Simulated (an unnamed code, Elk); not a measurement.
## Core levels of LiAg

```xyz
2
Lattice="3.1680 0.0000 0.0000 0.0000 3.1680 0.0000 0.0000 0.0000 3.1680" Properties=species:S:1:pos:R:3 pbc="T T T"
Li    0.0000    0.0000    0.0000
Ag    1.5840    1.5840    1.5840
```

Atom numbers follow the list: Li1, Ag2.

The cell is COD entry 9008815, as deposited and not checked against the literature; nothing was relaxed.

Level of theory: DFT, PBE, all-electron APW+lo, Dirac cores, scalar-relativistic bands (Elk 11.2.3 with local patches).

Numerical set-up: a Γ-centred 9×9×9 k mesh, Fermi–Dirac smearing of 0.0544 eV, R·Kmax = 8 on the mean sphere radius, lmax = 10, no spin polarisation; the unnamed code's LAPW agrees with Elk's plain run of this crystal in finding no gap (where the two part, Elk's levels and gaps are left out).

Levels are Kohn–Sham eigenvalues in eV below the Fermi level. Cores are solved by the Dirac equation on point nuclei, without Breit or QED terms; the bands are scalar-relativistic. These are initial-state values: measured binding energies are usually larger (except deep s levels of the heaviest atoms), while splittings and shifts carry over better.

Ag2 (sphere radius 2.60 bohr, 45.94 e inside): 1s 25313.5, 2s 3724.0, 2p1/2 3460.4, 2p3/2 3285.1, 3s 680.58, 3p1/2 575.75, 3p3/2 544.80, 3d3/2 359.29, 3d5/2 353.06

(1) What are the spin–orbit splittings of the core shells of Ag2?

Shifts from these values (positive: deeper below the Fermi level) under changes of the run:

```
               change  Ag2 1s (eV)  Ag2 3d5/2 (eV)
volume scaled by 1.03        -0.05           -0.06
      functional AM05            ?           +0.06
volume scaled by 0.97        +0.06           +0.06
    functional PBEsol       -14.14               ?
```

(2) What belongs in the row "functional AM05", column "Ag2 1s (eV)"?

(3) Give the missing entry: row "functional PBEsol", column "Ag2 3d5/2 (eV)".

## Answers

(1) 2p 175.3 eV, 3p 31.0 eV, 3d 6.2 eV.

(2) -29.43.

(3) -0.01.

Wall time of the runs with 2 atoms in the input: unnamed code, 15 s. They ran on one thread of Arm Neoverse N1 (where recorded). Each time covers all that its run computed. Some hosts were shared, and the unnamed code was a development build.
